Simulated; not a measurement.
# SiOs: the crystal squeezed far

An exercise on one series of results from a longer session: the logs are not shown, and one member is left open.

Computed with an electronic-structure code (DFT, PBE, PAW with the program's default frozen-core files, scalar-relativistic, unless a step's input says otherwise).

1 further run of the same task is left out (it didn't finish).

## The system as given

Symmetry: Pm-3m, No. 221, cubic system. The conventional cell has a = 2.938 Å, b = 2.938 Å, c = 2.938 Å, α = 90.00°, β = 90.00°, γ = 90.00°. Around Si (site symmetry m-3m) lie 8 Os at 2.54 Å. Os (site symmetry m-3m) is surrounded by 8 Si at 2.54 Å.

Structure file:

```
CELL_PARAMETERS angstrom
2.93779 0.00000 0.00000
0.00000 2.93779 0.00000
0.00000 0.00000 2.93779
ATOMIC_POSITIONS crystal
Si 0.50000 0.50000 0.50000
Os 0.00000 0.00000 0.00000
```

Whether this phase is the stable one at these pressures isn't tested.

Atoms are numbered in the order of the input: Si1, Os2.

Set-up of the first run:

input.yaml

```yaml
crystal:
  lattice:
    - [2.937789, 0.0, 0.0]
    - [0.0, 2.937789, 0.0]
    - [0.0, 0.0, 2.937789]
  atoms:
    - { symbol: Si, position: [0.5, 0.5, 0.5] }
    - { symbol: Os, position: [0.0, 0.0, 0.0] }
kpoints:
  mp_grid: { grid: [12, 12, 12] }
scf:
  occupations: { method: fermi_dirac, width: 0.05 }
hamiltonian:
  xc: pbe
  pseudopotentials: { kind: paw }
output:
  forces: true
  stress: true
  write_density: true
  write_potential: true
  elf: true
  volumetric_format: npy
relax:
  f_tol: 0.01
  max_steps: 30
```

Started as:

```bash
dft run input.yaml --threads 1 --pin off --max-ram 2048MiB --backend cpu --events-out ev --progress --plain --runs-dir out
```

Among the steps run: Atoms relaxed at the given volume, PAW; Volume scaled by 1, PAW; Atoms relaxed at 0.75 of the volume, PAW; Volume scaled by 0.75, PAW; Atoms relaxed at 0.7 of the volume, PAW; Volume scaled by 0.7, PAW; Atoms relaxed at 0.65 of the volume, PAW; Volume scaled by 0.65, PAW.

One of the session's tables, all rows but one given; the rest of the session is left out.

```
method  volume over the first  volume (Å³/atom)  pressure (GPa)
   PAW                      1                 ?               ?
   PAW                   0.75             9.508          179.32
   PAW                    0.7             8.874          255.55
   PAW                   0.65             8.240          359.35
```

**Question.** Estimate the row for PAW, 1.

The run gave: volume (Å³/atom): 12.677; pressure (GPa): 6.42. In the column «volume (Å³/atom)» it is the highest.

To keep in mind: Warnings in the runs' records: stress scf threshold loose.

Cost: 8 timed runs behind this (inputs of 2 atoms) needed 0.68 to 1.1 s of wall time each (median 0.98 s), on one thread of AMD EPYC 9R45 (Zen 5). The hosts were shared, and the program was a development build.
